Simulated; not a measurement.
## ZrSnTe: equation of state with PBEsol

Crystal: ZrSnTe.

```xyz
6
Lattice="4.0971 0.0000 0.0000 0.0000 4.0971 0.0000 0.0000 0.0000 8.7858" Properties=species:S:1:pos:R:3 pbc="T T T"
Te    0.0000    2.0485    3.3438
Te    2.0485    0.0000    5.4421
Sn    2.0485    2.0485    0.0000
Sn    0.0000    0.0000    0.0000
Zr    0.0000    2.0485    6.4702
Zr    2.0485    0.0000    2.3156
```

The cell comes from a database or a generator and needn't be the stable form of this composition.

| Item | Value |
| --- | --- |
| Program | unnamed code |
| Task | equation of state |
| Functional | PBEsol |
| Potentials or basis | all-electron LAPW, scalar-relativistic |
| Basis error allowed | 0.001 eV/atom |
| k mesh | 7 × 7 × 3 |
| Occupations | fermi-dirac, width 0.05 eV |
| Spin | no spin polarisation |

```yaml
Equilibrium_volume: 23.67 Å³/atom
Bulk_modulus_at_fixed_shape_and_positions: 94 GPa
Pressure_derivative_of_the_bulk_modulus: 4.6
```

Energy against volume, from the lowest point:
```csv
volume (Å³/atom),energy (meV/atom)
23.105,4.05
23.597,0.00
24.088,2.02
24.580,9.46
25.072,21.72
25.563,38.27
26.055,58.65
```

All runs of the series together: 110 s on 4 threads of Arm Neoverse V2, with other jobs on the host.

Caveat: the cell was scaled at fixed shape and fractional positions, which overstates the stiffness of a crystal with free parameters, most of all of layers and chains. Spin-orbit coupling is left out, which matters for the levels of Te.
